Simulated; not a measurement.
# WN2: moving W off its site

WN2, P-6m2, a = 2.916 Å, c = 3.901 Å (as given, not relaxed at this level: -6.1 GPa, forces to 0.01 eV/Å). The structure is a Materials Project entry; whether it is the stable form wasn't checked. The program: PBEsol, PAW, 420 eV, Γ-centred 12×12×8 mesh on 3 atoms, Gaussian smearing 0.05 eV; no spin polarisation.

```
W N
1.0
     2.91641    0.00000    0.00000
    -1.45821    2.52569    0.00000
     0.00000    0.00000    3.90111
W N
1 2
Direct
  0.66667 0.33333 0.50000
  0.00000 0.00000 0.81825
  0.00000 0.00000 0.18175
```

Atom 1 (W) moves by x along the unit vector (-0.500, -0.866, 0.000), with its periodic images; all else is held. y is the free energy of the cell over the start, F the force along the path summed over the moved atoms. Symmetry makes y even in x.

```tsv
x (Å)	y (meV)	F (eV/Å)
-0.5000	?	?
-0.2500	818.5	6.26
0.0000	0.0	0.00
0.0625	52.8	-1.69
0.1250	210.0	-3.34
0.1875	468.1	-4.90
0.3125	1243.6	-7.29
0.3750	1727.5	-8.20
0.4375	2264.2	-8.94
```

Task: Fit y = c2 x² + c4 x⁴ to the energies of the other rows, give the force constant, and predict energy and force of the missing row.

Result: Least squares on the rows shown. y = 13659 x² − 9596.4 x⁴. The force constant is 2 c2 = 27.3 eV/Å², for the cell as given, at -6.1 GPa (for all images moving together, not for a lone atom). The force −dy/dx at the missing row is 8.86 eV/Å (computed 9.47). At x = -0.5000 the fit asked for gives 2815.0 meV. The run gave 2839.6 meV, so the fit is 24.6 meV too low, a small miss on the scale of the series.

Spin–orbit coupling is left out, which can shift energies with elements as heavy as these.

Cost: 9 runs of about 1.9 core-minutes in all, on Intel Xeon Platinum 8259CL (Skylake/Cascade Lake) (shared hosts).